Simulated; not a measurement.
# NbPS: the cost of one run

Program: an electronic-structure code. Level of theory: reference: DFT r2SCAN, plane waves, PAW, scalar-relativistic, no spin polarisation. These are calculated values, not measurements.

### Step 1. The starting structure

Symmetry: Immm, No. 71, orthorhombic system. The conventional cell has a = 3.456 Å, b = 4.749 Å, c = 11.942 Å, α = 90.00°, β = 90.00°, γ = 90.00°. Nb (site symmetry mm2) has 4 P at 2.60 Å and 4 S at 2.60 to 2.62 Å and 1 Nb at 2.94 Å as nearest neighbours. P (site symmetry m2m) is surrounded by 2 P at 2.23 to 2.52 Å and 4 Nb at 2.60 Å. Around S (site symmetry mm2) lie 4 Nb at 2.60 to 2.62 Å.

As a file:

```cif
data_structure
_symmetry_space_group_name_H-M 'P 1'
_symmetry_Int_Tables_number 1
_cell_length_a 4.7495
_cell_length_b 3.4558
_cell_length_c 6.6540
_cell_angle_alpha 74.949
_cell_angle_beta 110.909
_cell_angle_gamma 90.000
_cell_volume 98.00
loop_
_atom_site_label
_atom_site_type_symbol
_atom_site_fract_x
_atom_site_fract_y
_atom_site_fract_z
_atom_site_occupancy
Nb1 Nb 0.62320 0.87680 0.24640 1
Nb2 Nb 0.37680 0.12320 0.75360 1
P1 P 0.23500 0.50000 0.00000 1
P2 P 0.76500 0.50000 0.00000 1
S1 S 0.21200 0.78800 0.42400 1
S2 S 0.78800 0.21200 0.57600 1
```

### Step 2. The reference run

The input, input.yaml:

```yaml
crystal:
  lattice:
    - [0.0, 0.0, 4.749492]
    - [3.455821, 0.0, 0.0]
    - [1.72791, 5.97079, -2.374746]
  atoms:
    - { symbol: Nb, position: [0.6232, 0.8768, 0.2464] }
    - { symbol: Nb, position: [0.3768, 0.1232, 0.7536] }
    - { symbol: P, position: [0.235, 0.5, 0.0] }
    - { symbol: P, position: [0.765, 0.5, 0.0] }
    - { symbol: S, position: [0.212, 0.788, 0.424] }
    - { symbol: S, position: [0.788, 0.212, 0.576] }
  symmetry: { tolerance: 0.0003 }
kpoints:
  mp_grid: { grid: [5, 5, 5], shift: [0, 0, 0] }
magnetization:
  spin_polarized: false
scf:
  occupations: { method: gaussian, width: 0.0267 }
hamiltonian:
  pseudopotentials: { kind: paw }
  xc: r2scan
basis:
  ecutwfc: 500
output:
  forces: true
  stress: true
  eigenvalues: true
relax:
  max_steps: 40
  cell: {}
```

The run is started by

```console
$ dft run input.yaml --threads 1 --pin off --max-ram 2560MiB --backend cpu --events-out ev --progress --plain --runs-dir out
```

Q: Estimate wall time and peak memory on 1 thread of Arm Neoverse N1, shared host.

About 2.7 min, with a peak of 0.62 GiB.
